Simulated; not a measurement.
Runs of the program on SnTe. Symmetry: Fm-3m, No. 225, cubic system. Conventional cell: a = 6.302 Å, b = 6.302 Å, c = 6.302 Å, α = 90.00°, β = 90.00°, γ = 90.00°. Te (site symmetry m-3m) is surrounded by 6 Sn at 3.15 Å. Sn (site symmetry m-3m) has 6 Te at 3.15 Å as nearest neighbours.

```csv
level,cutoff (eV),pressure (GPa)
LDA,186,-1.6
PBE,185,2.2
PBEsol,185,-0.4
r2SCAN,185,(a)
```

Alike in all rows: task band structure; potentials or basis all-electron LAPW, scalar-relativistic; no spin polarisation; cell as given; k mesh 7 × 7 × 7; smearing fermi-dirac 0.05 eV; basis error allowed 0.001 eV/atom.

**Question.** Estimate the missing entries.

**Answer.** (a) 1.5.

Run times: 4 timed runs behind this took 8.4 to 13 s of wall time each, on one thread of AMD EPYC 7R43 (Zen 3) or Intel Xeon 6975P-C (Granite Rapids). Shared hosts; development build.
